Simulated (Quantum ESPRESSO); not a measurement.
The system is SnS.

```
Sn S
1.0
     2.07400   -5.74000    0.00000
     2.07400    5.74000    0.00000
     0.00000    0.00000    4.17700
Sn S
2 2
Direct
  0.12000 0.88000 0.75000
  0.88000 0.12000 0.25000
  0.34900 0.65100 0.75000
  0.65100 0.34900 0.25000
```

Measurements of this composition are mostly on another form, of space group No. 62.

Base run:

```yaml
Program: Quantum ESPRESSO 7.5
Functional: PBE
Potentials_or_basis: JTH 2.0 PBE
Cutoff: 490 eV
Density_cutoff: 2939 eV
k_mesh: 5 × 5 × 5
Occupations: fermi-dirac, width 0.05 eV
Spin: no spin polarisation
```

Its results: pressure -1.8 GPa; largest force 0.421 eV/Å.

Q: The run is repeated on the same cell with these changes: potentials or basis from JTH 2.0 PBE to PseudoDojo 0.4.1 SR PBE standard; cutoff from 490 eV to 980 eV; density cutoff from 2939 eV to 3918 eV; k mesh from 5 × 5 × 5 to 6 × 6 × 6, shifted. What comes out?

A: Pressure -1.3 GPa; largest force 0.387 eV/Å.

Caveats: the cell was measured hot, at 905 K; the cutoff is low for these files, which shifts pressure and relaxed volume (some runs).

Run times: of two timed runs behind this (inputs of 4 atoms), the shorter needed 5.9 min of wall time and the longer 31 min, on one thread of Arm Neoverse V1 or Arm Neoverse V2. The hosts were shared with other jobs, which can slow a run.
